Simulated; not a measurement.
The system is Sn2Pt.

```xyz
3
Lattice="0.0000 3.2125 3.2125 3.2125 0.0000 3.2125 3.2125 3.2125 0.0000" Properties=species:S:1:pos:R:3 pbc="T T T"
Pt    0.0000    0.0000    0.0000
Sn    4.8187    4.8187    4.8187
Sn    1.6062    1.6062    1.6062
```

Program: an electronic-structure code. Alike in all runs: task single point; potentials or basis built-in PAW; no spin polarisation; cell as given; k mesh 4 × 4 × 4; cutoff (eV) 420; smearing fermi-dirac 0.05 eV; the mesh is coarse, so values aren't converged.

Q: Order these runs on this cell by their pressure, lowest first.
A. level PBEsol0
B. level PBE0
C. level HF

A: A (-0.9 GPa), B (2.4 GPa), C (7.0 GPa).

Caveats: all runs use coarse meshes; the PAW data sets come from PBE, with cores solved anew for the run's functional, which leaves a small shift of forces and pressure; the thresholds are loose for stress.

Cost: 3 timed runs behind this (inputs of 3 atoms) needed 23 to 35 s of wall time each, on 2 threads of Arm Neoverse V1 or Intel Xeon Platinum 8259CL (Skylake/Cascade Lake). The hosts were shared with other jobs. The program was a development build.
